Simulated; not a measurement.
Space group Pm-3m (No. 221). a = 3.727 Å, b = 3.727 Å, c = 3.727 Å, α = 90.00°, β = 90.00°, γ = 90.00°
```
atom site symmetry x y z
  Cu    3c    4/mm.m  0.0000  0.5000  0.5000
  Pt    1a m-3m  0.0000  0.0000  0.0000
```

Equation of state of this Cu$_{3}$Pt structure (not necessarily the ground state), with shape and atoms relaxed at each volume where symmetry leaves them free. It has no gap at any of these volumes. Method: DFT PBE, scalar-relativistic, plane waves, PAW.

Settings: cutoff 420 eV, Γ-centred mesh 12×12×12 on the computed 4-atom cell, Gaussian smearing of 0.10 eV; no spin polarisation.

```
V (Å³/atom) E − E(largest V) (meV/atom) P (GPa)
     11.390                        71.52    30.00
     11.778                        10.92    20.32
     12.167                       -28.26    12.27
     12.555                       -49.60     5.57
     12.943                       -56.12     0.00
     13.332                       -50.30    -4.63
     13.720                       -34.27    -8.46
     14.238                         0.00   -12.54
```

Question: Fit a third-order Birch–Murnaghan equation to E(V).

Answer: V0 = 12.94 Å³/atom, B0 = 169 GPa, B0' = 5.2.

Spin-orbit coupling is left out, which matters for the bands of heavy elements.

Wall times with 4 atoms in the input, where recorded: PBE single point (7 runs), 7.3 to 12 s each on one thread (processor not recorded); PBE cell relaxation, 21 s on 2 threads of Arm Neoverse V2. Each time covers all that its run computed. Some hosts were shared, and the program was a development build.
